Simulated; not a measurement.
(001) slab cut from the bulk of NbAs, 15 Å of vacuum:

```yaml
crystal:
  lattice:
    - [3.43931, 0.00000, 0.00000]
    - [0.00000, 3.43931, 0.00000]
    - [0.00000, 0.00000, 24.63950]
  atoms:
    - { symbol: As, position: [0.00000, 0.00000, 0.30439] }
    - { symbol: Nb, position: [0.50000, 0.50000, 0.34273] }
    - { symbol: As, position: [0.50000, 0.00000, 0.42202] }
    - { symbol: Nb, position: [0.00000, 0.50000, 0.46036] }
    - { symbol: As, position: [0.50000, 0.50000, 0.53964] }
    - { symbol: Nb, position: [0.00000, 0.00000, 0.57798] }
    - { symbol: As, position: [0.00000, 0.50000, 0.65727] }
    - { symbol: Nb, position: [0.50000, 0.00000, 0.69561] }
```

The calculation used DFT PBEsol, scalar-relativistic, plane waves, PAW. Cutoff 420 eV; k points 10×10×1 on the computed 8-atom cell (Γ-centred); Gaussian smearing, width 0.10 eV; no spin polarisation. The cell repeats along c with a dipole correction in the vacuum.

This base run converges in 9 iterations with a largest force of 0.976 eV/Å and a work function of 4.16 eV on the top face.

One setting at a time is then changed, some of them on purpose to poor values; changes count from the base run, energies are extrapolated to zero smearing, γ keeps the base's bulk energy, atoms stay where they are, a change of functional drops any dispersion correction, and risky runs are capped at 50 to 100 iterations.

Problem. What does each change do? occupations cold 0.2 eV; cutoff 120 eV; functional LDA; occupations gaussian 0.5 eV; mixing β = 0.9; occupations gaussian 0.01 eV; mixing β = 0.02; cutoff 360 eV.

Solution.
| change | outcome | SCF iterations | ΔE (meV/atom) | Δγ (J/m²) | Δφ top (eV) | largest force (eV/Å) | largest change of a force (eV/Å) |
| --- | --- | --- | --- | --- | --- | --- | --- |
| occupations cold 0.2 eV | converged | 9 | -0.1 | -0.001 | -0.04 | 0.933 | 0.043 |
| cutoff 120 eV | converged with warnings | 13 | +45263.9 |  | +1.68 | 2.269 | 1.293 |
| functional LDA | converged | 9 |  |  | +0.19 | 1.188 | 0.212 |
| occupations gaussian 0.5 eV | converged | 9 | -2.2 | -0.012 | -0.09 | 1.058 | 0.082 |
| mixing β = 0.9 | converged | 9 | 0.0 | 0.000 | 0.00 | 0.976 | 0.000 |
| occupations gaussian 0.01 eV | converged | 12 | +0.2 | +0.001 | +0.09 | 0.982 | 0.043 |
| mixing β = 0.02 | converged | 11 | 0.0 | 0.000 | 0.00 | 0.976 | 0.000 |
| cutoff 360 eV | converged with warnings | 9 | +1.8 |  | 0.00 | 0.975 | 0.001 |

The smearing is narrow for a metal on this mesh. In some of the runs (cutoff 120) charge leaks into the vacuum, so their work functions can be off.

Cost: 9 runs of about 9.4 core-minutes in all, on Intel Xeon Processor @ 2.70GHz (shared hosts).